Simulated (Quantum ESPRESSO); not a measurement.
This Quantum ESPRESSO 7.5 run on LaTe needs a look.

The input pw.in:

```
&CONTROL
  calculation = 'scf'
  prefix = 'pwscf'
  outdir = './tmp'
  pseudo_dir = './pseudo'
  tprnfor = .true.
  tstress = .true.
  disk_io = 'nowf'
/
&SYSTEM
  ibrav = 0
  nat = 2
  ntyp = 2
  ecutwfc = 110
  nbnd = 18
  input_dft = 'hse'
  occupations = 'fixed'
  nqx1 = 1
  nqx2 = 1
  nqx3 = 1
  ecutfock = 220
  vdw_corr = 'mbd'
/
&ELECTRONS
  conv_thr = 1d-07
  electron_maxstep = 75
  mixing_beta = 0.5
  adaptive_thr = .true.
/
ATOMIC_SPECIES
La   138.9055 La.upf
Te   127.6000 Te.upf
CELL_PARAMETERS angstrom
   0.0000000000    3.2180000000    3.2180000000
   3.2180000000    0.0000000000    3.2180000000
   3.2180000000    3.2180000000    0.0000000000
ATOMIC_POSITIONS crystal
La     0.0000000000    0.0000000000    0.0000000000
Te     0.5000000000    0.5000000000    0.5000000000
K_POINTS automatic
1 1 1 0 0 0
```

Potentials or basis: unnamed-code NC SR PBE.

Command:

```sh
$ OMP_NUM_THREADS=2 pw.x -in pw.in > pw.out
```

pw.out:

```text
[... set-up lines left out ...]
   Cartesian axes

     site n.     atom                  positions (alat units)
         1        La     tau(   1) = (   0.0000000   0.0000000   0.0000000  )
         2        Te     tau(   2) = (   0.7071068   0.7071068   0.7071068  )

     number of k points=     1
                       cart. coord. in units 2pi/alat
        k(    1) = (   0.0000000   0.0000000   0.0000000), wk =   2.0000000

     Dense  grid:    70049 G-vectors     FFT dimensions: (  60,  60,  60)

   TS-vdW initialization
   ---------------------

   Determining TS-vdW damping function parameters...
     ddamp = 20.000000

 %%%%%%%%%%%%%%%%%%%%%%%%%%%%%%%%%%%%%%%%%%%%%%%%%%%%%%%%%%%%%%%%%%%%%%%%%%%%%%
     Error in routine tsvdw (2):
     TS-vdW sR parameter only available for PBE and PBE0 functionals...
 %%%%%%%%%%%%%%%%%%%%%%%%%%%%%%%%%%%%%%%%%%%%%%%%%%%%%%%%%%%%%%%%%%%%%%%%%%%%%%

     stopping ...
```

Task: How did it end, and where is the flaw?

Result: The input was rejected before any iteration. The input holds a flaw that was put in on purpose: one k point for a small cell (k = 1 × 1 × 1).

Time and hardware: the Quantum ESPRESSO run behind this (2 atoms in its input) lasted 0.12 s of wall time on 2 threads of Arm Neoverse V1. The host was shared, so the time is rough.
